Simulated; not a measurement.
# YB6, relaxed

The start is YB6, a known structure type filled with other elements, at an estimated volume. Where does it settle when we relax cell and atoms, and what is it like there?

Computed, not measured: unnamed code, DFT, r2SCAN, no spin polarisation, plane waves, PAW.

## (1) Geometry

Symmetry: Pm-3m, No. 221, cubic system. The conventional cell has a = 4.110 Å, b = 4.110 Å, c = 4.110 Å, α = 90.00°, β = 90.00°, γ = 90.00°. Y (site symmetry m-3m) is surrounded by 24 B at 3.03 Å. B (site symmetry 4mm) is surrounded by 5 B at 1.70 Å.

The coordinates stand in the input below.

The first density is read from a saved solution for the starting cell.

## (2) The walk to rest

input.yaml reads:

```yaml
crystal:
  lattice:
    - [4.109752, 0.0, 0.0]
    - [0.0, 4.109752, 0.0]
    - [0.0, 0.0, 4.109752]
  atoms:
    - { symbol: "Y", position: [0.0, 0.0, 0.0] }
    - { symbol: B, position: [0.5, 0.5, 0.207] }
    - { symbol: B, position: [0.5, 0.5, 0.793] }
    - { symbol: B, position: [0.207, 0.5, 0.5] }
    - { symbol: B, position: [0.793, 0.5, 0.5] }
    - { symbol: B, position: [0.5, 0.207, 0.5] }
    - { symbol: B, position: [0.5, 0.793, 0.5] }
  symmetry: { tolerance: 0.0003 }
kpoints:
  mp_grid: { grid: [8, 8, 8], shift: [0, 0, 0] }
magnetization:
  spin_polarized: false
scf:
  occupations: { method: methfessel_paxton, width: 0.2457 }
  lower_state_search: "off"
hamiltonian:
  pseudopotentials: { kind: paw }
  xc: r2scan
basis:
  ecutwfc: 500
  fft_grid_basis: typed
relax:
  max_steps: 40
  cell: { p_target: 0.0 }
output:
  forces: true
  stress: true
  eigenvalues: true
  bader: true
  populations: true
  elf: true
  write_potential: true
  volumetric_format: npy
  dos:
    e_range: [-12, 8]
    de: 0.05
    projected: { site_lists: { B: [B], "Y": ["Y"] } }
  write_density: true
checkpoint:
  read: saved_state
```

The run is started by

```console
$ dft run input.yaml --threads 2 --pin off --max-ram 3584MiB --backend cpu --events-out ev --progress --plain --runs-dir out
```

Before running it: what results should come out? Wanted: moves; energy gained; largest move; cell; volume; pressure at the end; character; Bader charges.

As calculated:

```
                                                 quantity                                                                      value
                                                    moves                                                                          5
                                            energy gained                                                              31.9 meV/atom
                                             largest move                                                                 0.03 Å (B)
                     space group (0.01 Å), before / after                                                              Pm-3m / Pm-3m
                                                     cell  a = 4.089 Å, b = 4.089 Å, c = 4.089 Å, α = 90.00°, β = 90.00°, γ = 90.00°
                                                   volume                                                      9.77 Å³/atom (-1.5 %)
                                      pressure at the end                                                                   0.00 GPa
                                                character                                                                      metal
density of states, mean within 0.25 eV of the Fermi level                                                       0.79 per eV per cell
                                            Bader charges                                                         Y +1.93, B -0.32 e
```

In words: The volume shrank by 1.5 %, and the largest move of an atom is 0.03 Å apart from the change of the cell; the energy fell by 31.9 meV per atom. With 48 symmetry operations imposed, the end may be a saddle point towards distortions that break them. It is a metal; within 0.25 eV of the Fermi level the density of states averages 0.79 per eV per cell, mostly Y d (50 %) and B p (44 %). By Bader's partition Y gives up most (+1.93 e) and B takes most (-0.32 e).

A measured lattice constant a of YB6 is 4.101 Å (a printed reference work, data compilation, original work of 1961); the calculated 4.089 Å misses it by -0.3 %. The calculation has no thermal expansion or zero-point motion, which count for tenths of a per cent.

Limits of this run: wide smearing.

**Sources of the measured values.**

Yttrium hexaboride, $\mathrm{YB_6}$: measured properties of the cubic phase

Q: What is the lattice constant of the $Pm\bar{3}m$ phase, and does composition matter?

A: X-ray diffraction on three zone-melted crystals with different $T_c$ gave the same value, $a = 4.1001 \pm 0.0005$ Å [3]. A boron-deficient crystal, $\mathrm{YB_{5.7}}$, gave $4.1002 \pm 0.0005$ Å, and $a$ was found almost insensitive to the Y/B ratio [1]. Powder refinements of binary alloys annealed at 780 °C do show a change, from $4.10030 \pm 0.00004$ Å for the Y-rich composition to $4.10332 \pm 0.00005$ Å for the B-rich one [4]. Real crystals also contain vacancies: hydrostatic weighing of one with both Y and B vacancies gave $3.559 \pm 0.006$ g/cm³ [3], against roughly 3.7 g/cm³ for full occupancy.

Q: How stiff and how anharmonic is the lattice?

A: A Rose-Vinet fit to room-temperature diffraction data up to 320 kbar gives a bulk modulus of 1659 kbar, or 165.9 GPa [2]. Thermal expansion and specific heat at low temperature give a Grüneisen parameter of $9 \pm 1$, representative of the lowest-frequency phonons [1]. Resolving the expansivity into separate modes gives about 7 for the mode near 8 meV [1].

Q: At what temperature does it become superconducting?

A: It depends on the sample: two floating-zone crystals in one study had $T_c$ of 5.9 and 7.5 K at ambient pressure [2]. Between them lie 7.15 K, the midpoint of the specific-heat jump [1], and $6.95 \pm 0.15$ K, the midpoint of the susceptibility change in another crystal [5]. Higher $T_c$ was found to go with lower boron content, though an influence of strain could not be excluded [1]. Pressure lowers $T_c$: the 5.9 K crystal falls to 4.8 K at 28 kbar [2].

Q: Which vibration matters most, and how strong is the coupling?

A: A low-energy yttrium vibration stands out. Point contacts with a Pt tip show it as a small feature at 7.6 meV once a magnetic field has driven the crystal normal [6]; specific heat places a peak in the phonon density of states near 8 meV [1]. Neither is a zone-centre frequency. The coupling constant $\lambda$ is 1.01 from $T_c$ and specific heat with $\mu^* = 0.10$ assumed, and changing $\mu^*$ by 0.05 moves it by 0.15 [1]. Resistivity gives a transport value of 1.04 [1], a strong-coupling analysis about 0.96 [3], and earlier tunnelling work, quoted with $\mu^* = 0$, 0.90 [1].

Q: What does the low-temperature specific heat give?

A: A normal-state fit from 1.2 to 7.5 K gives $\gamma = 0.58$ mJ/(K² gat), where one gat is a seventh of a mole of $\mathrm{YB_6}$, and a Debye temperature of 706 K counting all atoms, or 369 K counting only acoustic modes [1]. The measured $\gamma$ contains the enhancement $1+\lambda$, so it is larger than what a bare band-structure density of states would give.

Sources

[1] "Superconductivity mediated by a soft phonon mode: specific heat, resistivity, thermal expansion and magnetization of YB6" (2005, arXiv:cond-mat/0510572)
[2] "High pressure effect on superconductivity of YB6" (2014, arXiv:1407.4583)
[3] "Lattice instability and enhancement of superconductivity in YB$_6$" (2016, arXiv:1608.08902)
[4] "Electronic and Structural Properties of MPtxB6–2x (M = Y, Yb): Structural Disorder in an Octahedral Boron Framework" (2023, doi:10.1021/acs.inorgchem.3c01526)
[5] "Microscopic properties of vortex state in YB6 probed by muon spin rotation" (2007, arXiv:0705.3309)
[6] "Point-contact spectroscopy of the phononic mechanism of superconductivity in YB6" (2013, arXiv:1303.7321)

A printed reference work, data compilation, original work of 1961 reports, for a bulk crystal of YB6: lattice constant a 4.101 Å.

The run behind this (7 atoms in its input) needed 44 s of wall time on 2 threads of Arm Neoverse V2. The host was shared, and the program was a development build.
